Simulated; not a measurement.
# Pressure against volume: YbN

```cif
data_structure
_symmetry_space_group_name_H-M 'P 1'
_symmetry_Int_Tables_number 1
_cell_length_a 3.3836
_cell_length_b 3.3836
_cell_length_c 3.3836
_cell_angle_alpha 60.000
_cell_angle_beta 60.000
_cell_angle_gamma 60.000
_cell_volume 27.39
loop_
_atom_site_label
_atom_site_type_symbol
_atom_site_fract_x
_atom_site_fract_y
_atom_site_fract_z
_atom_site_occupancy
Yb1 Yb 0.00000 0.00000 0.00000 1
N1 N 0.50000 0.50000 0.50000 1
```

The runs use the primitive cell with vectors (0.000, 2.393, 2.393), (2.393, 0.000, 2.393), (2.393, 2.393, 0.000) Å, to which the k mesh refers.

The cell is COD entry 9008771, as deposited and not checked against the literature; nothing was relaxed.

Where the f shell is localised, expect the real compound to differ from this run without U.

Spin–orbit coupling is left out, though it moves levels of the heavy atoms by tenths of an eV or more.

All numbers are computed: DFT, PBE, all-electron LAPW, scalar-relativistic; DFT, PBE, PAW with the program's default frozen-core files, scalar-relativistic.

For LAPW: a Γ-centred 12×12×12 k mesh, Fermi–Dirac smearing of 0.05 eV, basis error target 0.25 meV/atom, no spin polarisation. PAW takes a cutoff of 420 eV at this cell. The runs share mesh, smearing and spin set-up. Plane-wave (PAW) pressures include the program's estimate of the Pulay term.

The cell above is scaled evenly, with fractional coordinates and shape held.

```
V/V(cell)  V (Å³/atom)  P, LAPW (GPa)  P, PAW (GPa)
   0.9405       12.882              ?             ?
   0.9800       13.423           4.43          4.41
   1.0000       13.697           1.31          1.30
   1.0200       13.970          -1.49         -1.51
   1.0600       14.518          -6.28         -6.29
```

Fill in the row V/V(cell) = 0.9405.

P, LAPW (GPa) = 11.63, P, PAW (GPa) = 11.63.

What do Birch–Murnaghan fits to the pressures give?

LAPW: V0 = 13.82 Å³/atom, B0 = 142 GPa, B0′ = 4.3; PAW: V0 = 13.82 Å³/atom, B0 = 142 GPa, B0′ = 4.3.

PAW's V0 lies -0.01 % from the all-electron value and its B0 0.1 %. Symmetry fixes shape and coordinates here, so this is the relaxed modulus.

Run times: 10 timed runs behind this (inputs of 2 atoms) needed 3.4 to 35 s of wall time each (median 19 s), on one thread (processor not recorded). The program was a development build.
